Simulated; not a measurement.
The cell is COD entry 1538828, as deposited and not checked against the literature; nothing was relaxed.

La3In: DFT, PBE, all-electron LAPW, scalar-relativistic.

Command: `dft run input.yaml --threads 1 --pin off --max-ram 4096MiB --backend cpu --events-out ev --progress --plain --runs-dir out` The run took 66 s on 1 thread of Arm Neoverse V1, on a shared host, peak memory 0.4 GiB.

```yaml
crystal:
  lattice:
    - [5.0854, 0.0, 0.0]
    - [0.0, 5.0854, 0.0]
    - [0.0, 0.0, 5.0854]
  atoms:
    - { symbol: La, position: [0.0, 0.5, 0.5] }
    - { symbol: La, position: [0.5, 0.0, 0.5] }
    - { symbol: La, position: [0.5, 0.5, 0.0] }
    - { symbol: In, position: [0.0, 0.0, 0.0] }
kpoints:
  mp_grid: { grid: [7, 7, 7] }
  band_path:
    path:
      - [0.0, 0.0, 0.0]
      - [0.0, 0.5, 0.0]
      - [0.5, 0.5, 0.0]
      - [0.0, 0.0, 0.0]
      - [0.5, 0.5, 0.5]
      - [0.0, 0.5, 0.0]
      - [0.5, 0.5, 0.5]
      - [0.5, 0.5, 0.0]
    npoints: 14
scf:
  occupations: { method: fermi_dirac, width: 0.05 }
hamiltonian:
  xc: pbe
  pseudopotentials: { kind: all_electron, lapw: { basis_error: 0.001 } }
output:
  forces: true
  stress: true
  eigenvalues: true
  populations: true
  dos: { projected: true, de: 0.2, e_range: [-14, 8] }
```

Output:

```
La: projections on atomic orbitals take those of the free atom 1s2 2s2 2p6 3s2 3p6 3d10 4s2 4p6 4d10 4f0 5s2 5p6 5d1 6s2, of charge +0.00 (hamiltonian.pseudopotentials.projection_atoms)
In: projections on atomic orbitals take those of the free atom 1s2 2s2 2p6 3s2 3p6 3d10 4s2 4p6 4d10 5s2 5p1, of charge +0.00 (hamiltonian.pseudopotentials.projection_atoms)
LAPW: plane waves up to 5.914 Å⁻¹, error target 1.0e-3 eV per atom; small_component_spin mean_spin; In in spheres of 1.821 Å, 21 of its electrons in bands, Dirac shells []; La in spheres of 1.775 Å, 27 of its electrons in bands, Dirac shells []
Engine: dft
Pseudopotentials: kind: all_electron
Pseudopotential: La, LAPW, valence charge 27, Koelling and Harmon's equation, gaussian nucleus
Pseudopotential: In, LAPW, valence charge 21, Koelling and Harmon's equation, gaussian nucleus
Functional definition: PBE
  parameter kappa = 0.804
  parameter beta = 0.06672455060314922
  exchange = pbe_x(kappa = kappa, mu = beta*pi^2/3)
  correlation = pbe_c(beta = beta)
Crystal: 4 atoms, lattice volume = 131.515 Å³
Basis set: ecut = 133.27813029595558 eV, 461 PW (Γ), exchange–correlation at level 2
Bands: 62, of which v1, the nominal top of the filled ones, is band 51 counted from 1 (50 counted from 0)
Symmetry: 48 space group operations
Space group: Pm-3m (ITA 221), of the structure as read, at distance tolerance 5.1e-5 Å
k-points: 20 of 343
Non-local potential: La, projectors of the file, none
Non-local potential: In, projectors of the file, none
Initial density: superposition of atomic densities (chi_scale 0.1, normalization cell, long waves kept (reshape's long-wave potential 0.00 eV rms))
Initial wavefunctions: plane waves of lowest kinetic energy (no species holds an atomic orbital)
Functional: x = pbe(κ = 0.804, μ = 0.2195149727645171), c = pbe(β = 0.06672455060314922)
iter 1 solved again at ethr=4.81e-4 eV; its pass at ethr=1.00e-1 eV (dr2=4.90e-1 eV) is discarded
SCF iter   1: F=—  HF=-853372.060585 eV  |F-HF|=—  |Δ(HF+E_count)|=         —  Δρ=9.06e-3  dr2=4.91e-1  ethr=4.81e-4  ⟨swp⟩=3.1  Hψ=8045  notcnv=0
preconditioner: auto → Kerker (q_TF=auto, 2.615 Å⁻¹)  [metal: Δε(μ)=0.018 eV  Ē_g=12.317 eV  σ=0.050 eV  W_gap=0.09  n_scr=32 (ndim 8)  ℏωp=20.5 eV  f_vac=0.000  D(μ)=6.24/eV (n_scr^D=56)]
SCF iter   2: F=—  HF=-853371.854055 eV  |F-HF|=—  |Δ(HF+E_count)|=   2.07e-1  Δρ=5.11e-3  dr2=9.00e-2  ethr=4.81e-4  ⟨swp⟩=3.0  Hψ=4241  notcnv=0
SCF iter   3: F=—  HF=-853371.836074 eV  |F-HF|=—  |Δ(HF+E_count)|=   1.80e-2  Δρ=3.82e-3  dr2=5.09e-2  ethr=8.82e-5  ⟨swp⟩=2.0  Hψ=4062  notcnv=0
SCF iter   4: F=—  HF=-853371.833183 eV  |F-HF|=—  |Δ(HF+E_count)|=         —  Δρ=2.26e-3  dr2=1.73e-2  ethr=4.99e-5  ⟨swp⟩=2.4  Hψ=3928  notcnv=0
the basis was enlarged: its passes take 304.4 KiB over the memory plan, 1 of 1 planned eigensolver slots
SCF iter   5: F=—  HF=-853371.827800 eV  |F-HF|=—  |Δ(HF+E_count)|=   5.38e-3  Δρ=7.25e-4  dr2=2.15e-3  ethr=1.69e-5  ⟨swp⟩=3.0  Hψ=4118  notcnv=0
SCF iter   6: F=—  HF=-853371.827937 eV  |F-HF|=—  |Δ(HF+E_count)|=   1.37e-4  Δρ=2.95e-4  dr2=3.45e-4  ethr=2.10e-6  ⟨swp⟩=3.0  Hψ=4139  notcnv=0
SCF iter   7: F=—  HF=-853371.827450 eV  |F-HF|=—  |Δ(HF+E_count)|=   4.87e-4  Δρ=1.44e-4  dr2=7.58e-5  ethr=3.38e-7  ⟨swp⟩=3.0  Hψ=4095  notcnv=0
SCF iter   8: F=—  HF=-853371.827449 eV  |F-HF|=—  |Δ(HF+E_count)|=   1.40e-6  Δρ=6.61e-5  dr2=2.54e-5  ethr=7.43e-8  ⟨swp⟩=2.0  Hψ=4047  notcnv=0
SCF iter   9: F=—  HF=-853371.827445 eV  |F-HF|=—  |Δ(HF+E_count)|=   3.18e-6  Δρ=2.52e-5  dr2=3.61e-6  ethr=2.49e-8  ⟨swp⟩=2.0  Hψ=4047  notcnv=0
iter 10 solved again at ethr=1.31e-10 eV; its pass at ethr=3.54e-9 eV (dr2=1.34e-7 eV) is discarded
SCF iter  10: F=—  HF=-853371.827445 eV  |F-HF|=—  |Δ(HF+E_count)|=   7.94e-7  Δρ=5.84e-6  dr2=1.30e-7  ethr=1.31e-10  ⟨swp⟩=2.7  Hψ=6663  notcnv=0
SCF iter  11: F=-853371.827445 eV  HF=-853371.827445 eV  |F-HF|=1.16e-10  |Δ(HF+E_count)|=   2.91e-8  Δρ=8.36e-7  dr2=1.02e-9  ethr=1.27e-10  ⟨swp⟩=3.0  Hψ=4166  notcnv=0
SCF 1 converged in 11 iterations: F = -853371.827445 eV  dr2 = 1.02e-9
NSCF: frozen V_eff on 99 k-points
SCF converged after 11 iterations
Free energy (F): -853371.827445 eV
Harris-Foulkes:  -853371.827445 eV  (|F-HF|=1.16e-10)
Internal energy: -853371.779059 eV  (E = F + TS)
E sigma→0 (E₀):  -853371.803252 eV
Entropy (-TS):   -0.048386 eV (-12.096 meV/atom)
Fermi energy:    14.531881 eV
--- Per-component energies (eV) ---
  E_band       = -6225.874378
  E_kinetic    = 908471.937152
  E_xc         = -21005.257558
  E_electrostatic = -1740838.458653  (all electrons and nuclei)
  E_smearing   = -0.048386  (= −TS)
  E_closure    = 0.000000  (closes the sum)
  E_atoms      = -853353.495423  (free atoms, spherical and without spin; not in F)
  Σ components = -853371.827445   (vs F -853371.827445, Δ=0.00e0)
  Basis errors (estimates in eV, not in F): energy 2.0e-4 per atom: plane waves 1.7e-4 (8.6e-5 summed), levels above the bands 5.0e-18, relativity 1.3e-8, radial functions 3.1e-5, core shells 5.2e-7; eigenvalues (radial functions only) 8.3e-7; not estimated: angular momenta, meshes, grids; target (lapw.basis_error) 1.0e-3; muffin-tin radii In 1.821 Å, La 1.775 Å
--- Forces (eV/Å), atoms counted from 1 ---
  atom   1  La     0.00000000     0.00000000    -0.00000000
  atom   2  La    -0.00000000    -0.00000000     0.00000000
  atom   3  La    -0.00000000     0.00000000     0.00000000
  atom   4  In    -0.00000000    -0.00000000     0.00000000
  max |Σ_I F_I| component: 2.99e-30 eV/Å
--- Stress (GPa, compression-positive) ---
       -0.133016       0.000000       0.000000
        0.000000      -0.133016       0.000000
        0.000000       0.000000      -0.133016
  P = ⅓ Tr σ = -0.1330 GPa (-1.330 kbar)
--- Band table (eV; the first three rows and the last of 20) ---
  k-point 0: bands = ["-178.6288", "-178.6288", "-178.6288", "-178.6187", "-178.6187", "-178.6187", "-178.6187", "-178.6187", "-178.6187", "-100.1735", "-82.6105", "-82.6104", "-82.6104", "-82.6053", "-82.6053", "-82.6053", "-82.6051", "-82.6051", "-82.6051", "-82.6047", "-82.6047", "-82.6046", "-82.5952", "-82.5952", "-82.5952", "-58.6451", "-58.6451", "-58.6451", "-18.3377", "-18.0294", "-18.0294", "-2.5725", "-2.5725", "-2.5725", "-1.7361", "-1.7361", "-1.7361", "-1.3093", "-1.3093", "-1.3093", "0.7809", "0.7809", "0.7809", "0.7911", "0.7911", "8.7164", "11.9135", "13.6545", "13.6545", "13.6872", "13.6872", "13.6872", "15.3260", "15.3260", "15.3260", "15.9369", "16.3033", "16.3033", "16.3033", "16.3594", "16.3594", "16.3594"]
  k-point 1: bands = ["-178.6288", "-178.6288", "-178.6288", "-178.6187", "-178.6187", "-178.6187", "-178.6187", "-178.6187", "-178.6187", "-100.1735", "-82.6105", "-82.6104", "-82.6104", "-82.6053", "-82.6053", "-82.6053", "-82.6051", "-82.6051", "-82.6051", "-82.6047", "-82.6047", "-82.6046", "-82.5952", "-82.5952", "-82.5952", "-58.6451", "-58.6451", "-58.6451", "-18.3245", "-18.0431", "-18.0291", "-2.5405", "-2.5405", "-2.5236", "-1.7531", "-1.7531", "-1.7477", "-1.3891", "-1.3368", "-1.3368", "0.7810", "0.7873", "0.7873", "0.7931", "0.7964", "8.8669", "12.1018", "13.4587", "13.7338", "13.7483", "13.7483", "13.8472", "15.2097", "15.2681", "15.2681", "15.8785", "16.2403", "16.3076", "16.3076", "16.3538", "16.3551", "16.3551"]
  k-point 2: bands = ["-178.6288", "-178.6288", "-178.6288", "-178.6187", "-178.6187", "-178.6187", "-178.6187", "-178.6187", "-178.6187", "-100.1735", "-82.6105", "-82.6104", "-82.6104", "-82.6053", "-82.6052", "-82.6052", "-82.6051", "-82.6051", "-82.6051", "-82.6047", "-82.6047", "-82.6046", "-82.5952", "-82.5952", "-82.5952", "-58.6451", "-58.6451", "-58.6451", "-18.2886", "-18.0803", "-18.0286", "-2.4569", "-2.4569", "-2.3810", "-1.8055", "-1.8055", "-1.7733", "-1.5998", "-1.3958", "-1.3958", "0.7812", "0.7976", "0.8017", "0.8017", "0.8079", "9.2626", "12.5557", "12.8834", "13.8257", "13.8257", "13.8516", "14.3738", "15.3086", "15.3115", "15.3115", "15.7233", "16.0299", "16.2698", "16.2698", "16.3116", "16.3716", "16.3716"]
  k-point 19: bands = ["-178.6288", "-178.6288", "-178.6288", "-178.6187", "-178.6187", "-178.6187", "-178.6187", "-178.6187", "-178.6187", "-100.1735", "-82.6105", "-82.6105", "-82.6105", "-82.6052", "-82.6052", "-82.6052", "-82.6052", "-82.6052", "-82.6052", "-82.6046", "-82.6046", "-82.6046", "-82.5952", "-82.5952", "-82.5952", "-58.6451", "-58.6451", "-58.6451", "-18.1407", "-18.1252", "-18.1252", "-2.9875", "-2.4423", "-2.4329", "-2.4329", "-1.4051", "-1.4051", "-1.3273", "-1.3257", "-1.3257", "0.7849", "0.7857", "0.7857", "0.8063", "0.8063", "9.3067", "13.2791", "13.5588", "13.5588", "14.4985", "14.6979", "14.6979", "15.6960", "15.7085", "15.7085", "15.9892", "16.0093", "16.1819", "16.1819", "16.2654", "16.2654", "16.3860"]
--- Löwdin populations: 4 sites ---
  site symbol       q [e]
     0     La     56.8407
     1     La     56.8407
     2     La     56.8407
     3     In     49.4397
  spilling = 0.000173 (of n_electrons = 220.000000)
```

populations.tsv:

```
# site	symbol	l	j	q
# orbitals = lowdin
# n_electrons = 220.000000
# spilling = 0.000173
# projection_atom_La: 1s2 2s2 2p6 3s2 3p6 3d10 4s2 4p6 4d10 4f0 5s2 5p6 5d1 6s2
# projection_atom_In: 1s2 2s2 2p6 3s2 3p6 3d10 4s2 4p6 4d10 5s2 5p1
0	La	0_1S	-	1.999999
0	La	0_2S	-	1.999964
0	La	0_3S	-	1.999502
0	La	0_4S	-	1.994508
0	La	0_5S	-	1.920805
0	La	0_6S	-	0.502691
0	La	1_2P	-	6.000000
0	La	1_3P	-	5.999989
0	La	1_4P	-	5.999252
0	La	1_5P	-	5.884380
0	La	2_3D	-	10.000000
0	La	2_4D	-	9.999787
0	La	2_5D	-	2.407806
0	La	3_4F	-	0.132057
1	La	0_1S	-	1.999999
1	La	0_2S	-	1.999964
1	La	0_3S	-	1.999502
1	La	0_4S	-	1.994508
1	La	0_5S	-	1.920805
1	La	0_6S	-	0.502691
1	La	1_2P	-	6.000000
1	La	1_3P	-	5.999989
1	La	1_4P	-	5.999252
1	La	1_5P	-	5.884380
1	La	2_3D	-	10.000000
1	La	2_4D	-	9.999787
1	La	2_5D	-	2.407806
1	La	3_4F	-	0.132057
2	La	0_1S	-	1.999999
2	La	0_2S	-	1.999964
2	La	0_3S	-	1.999502
2	La	0_4S	-	1.994508
2	La	0_5S	-	1.920805
2	La	0_6S	-	0.502691
2	La	1_2P	-	6.000000
2	La	1_3P	-	5.999989
2	La	1_4P	-	5.999252
2	La	1_5P	-	5.884380
2	La	2_3D	-	10.000000
2	La	2_4D	-	9.999787
2	La	2_5D	-	2.407806
2	La	3_4F	-	0.132057
3	In	0_1S	-	1.999998
3	In	0_2S	-	1.999934
3	In	0_3S	-	1.998993
3	In	0_4S	-	1.985725
3	In	0_5S	-	1.224295
3	In	1_2P	-	6.000000
3	In	1_3P	-	5.999951
3	In	1_4P	-	5.993975
3	In	1_5P	-	2.258705
3	In	2_3D	-	9.999999
3	In	2_4D	-	9.978141
```
